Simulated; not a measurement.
Set up this calculation, as the native input.

| Quantity | Value |
| --- | --- |
| Task | band structure |
| Functional | r2SCAN |
| Potentials or basis | built-in PAW |
| Cutoff | 500 eV (not typed: the program's choice for these potentials) |
| k mesh | 8 × 8 × 8 |
| Occupations | fermi-dirac, width 0.05 eV |
| Spin | no spin polarisation |
| Path | [["G", "X", "M", "G", "R", "X"], ["M", "R"]] |
| Points for each segment of the path | 14 |

The system is TiPd.

```
Pd Ti
1.0
     3.18000    0.00000    0.00000
     0.00000    3.18000    0.00000
     0.00000    0.00000    3.18000
Pd Ti
1 1
Direct
  0.00000 0.00000 0.00000
  0.50000 0.50000 0.50000
```

These files were run (other wordings do the same):

input.yaml

```yaml
crystal:
  lattice:
    - [3.18, 0.0, 0.0]
    - [0.0, 3.18, 0.0]
    - [0.0, 0.0, 3.18]
  atoms:
    - { symbol: Pd, position: [0.0, 0.0, 0.0] }
    - { symbol: Ti, position: [0.5, 0.5, 0.5] }
hamiltonian:
  xc: r2scan
  pseudopotentials: { kind: paw }
kpoints:
  mp_grid: { grid: [8, 8, 8] }
  band_path:
    path:
      - [[0.0, 0.0, 0.0], [0.0, 0.5, 0.0], [0.5, 0.5, 0.0], [0.0, 0.0, 0.0], [0.5, 0.5, 0.5], [0.0, 0.5, 0.0]]
      - [[0.5, 0.5, 0.0], [0.5, 0.5, 0.5]]
    npoints: 14
scf:
  occupations: { method: fermi_dirac, width: 0.05 }
  n_extra_bands: 6
output:
  forces: true
  stress: true
  eigenvalues: true
  fatbands: true
```

Potentials or basis: built-in PAW.

Command:

```bash
$ dft run input.yaml --threads 2 --pin off --max-ram 5632MiB --backend cpu --events-out ev --progress --plain --runs-dir out
```

It gave:

| Property | Result |
| --- | --- |
| Pressure | -3.5 GPa |
| Band gap on the k mesh | none (metal or under the smearing width) |

Caveat: the PAW data sets come from PBE, with cores solved anew for the run's functional, which leaves a small shift of forces and pressure.

Wall time 1.2 s on 2 threads of AMD EPYC 9R45 96-Core Processor (Zen 5) (shared host), peak memory 0.42 GiB.
